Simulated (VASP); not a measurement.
# Ba: how does this run end? (spin susceptibility from a Zeeman field)

Ba, Im-3m (no. 229), 1 atom in the cell. LDA, Zeeman field on the spins; PAW potentials Ba_sv (LDA set).

INCAR.step1:
```
PREC     = Accurate       # precision mode
ENCUT    = 430            # plane-wave cutoff, eV
EDIFF    = 1E-7           # SCF threshold, eV
NELM     = 60             # most SCF steps
ALGO     = Normal         # electronic algorithm
ISMEAR   = 1              # smearing method
SIGMA    = 0.1            # smearing width, eV
LREAL    = F              # projectors in reciprocal space
LASPH    = T              # aspherical terms in the spheres
LMAXMIX  = 4              # l up to which the mixer works
LORBIT   = 11             # projections on sites
LWAVE    = F              # write WAVECAR
LCHARG   = T              # write CHGCAR
GGA      = CA             # functional
VOSKOWN  = 1            
ISPIN    = 2              # spin polarisation
MAGMOM   = 1*0            # initial moments
NBANDS   = 12             # bands
```

INCAR.step2, as INCAR.step1 but for:
```
- LCHARG = T
+ LCHARG = F
+ BEXT = -5
+ ICHARG = 11
```

INCAR.step3, as INCAR.step2 but for:
```
- BEXT = -5
+ BEXT = 5
```

INCAR.step4, as INCAR.step3 but for:
```
- BEXT = 5
- ICHARG = 11
+ BEXT = -5
+ ICHARG = 1
```

INCAR.step5, as INCAR.step4 but for:
```
- BEXT = -5
+ BEXT = 5
```

KPOINTS:
```
Automatic mesh
0
Gamma
  14 14 14
  0 0 0
```

POSCAR:
```
Ba
1.0
   -2.5065000000      2.5065000000      2.5065000000
    2.5065000000     -2.5065000000      2.5065000000
    2.5065000000      2.5065000000     -2.5065000000
Ba
1
Direct
    0.0000000000      0.0000000000      0.0000000000
```

Commands (each step's output is kept before the next begins):
```
cat potpaw_LDA.64/Ba_sv/POTCAR > POTCAR
cp INCAR.step1 INCAR
mpirun -np 4 vasp_std > vasp.out
cp INCAR.step2 INCAR
mpirun -np 4 vasp_std > vasp.out
cp INCAR.step3 INCAR
mpirun -np 4 vasp_std > vasp.out
cp INCAR.step4 INCAR
mpirun -np 4 vasp_std > vasp.out
cp INCAR.step5 INCAR
mpirun -np 4 vasp_std > vasp.out
```

## Answer

The run ends normally, but its results are wrong: spin response 0.4 in place of 1.72 muB per atom per eV; stoner enhancement 1 in place of 1.525.

Cause: field typed in tesla, read as eV. BEXT is an energy in eV, and a field of one tesla is only some hundred-thousandths of an eV for a spin.

Changes that mend it:
```
(step 2)
- BEXT = -5
+ BEXT = -0.01
(step 3)
- BEXT = 5
+ BEXT = 0.01
(step 4)
- BEXT = -5
+ BEXT = -0.01
(step 5)
- BEXT = 5
+ BEXT = 0.01
```

The faulty run was also given a lower NELM, to keep it short.

The working inputs serve as the yardstick here. Their own meshes and cutoffs needn't be converged.

Cost: 3 timed runs behind this needed 3.4 to 64 min of wall time each, on 4 MPI ranks of Intel Xeon Platinum 8259CL (Skylake/Cascade Lake). Of these: LDA relaxation, 64 min. The hosts were shared with other jobs.
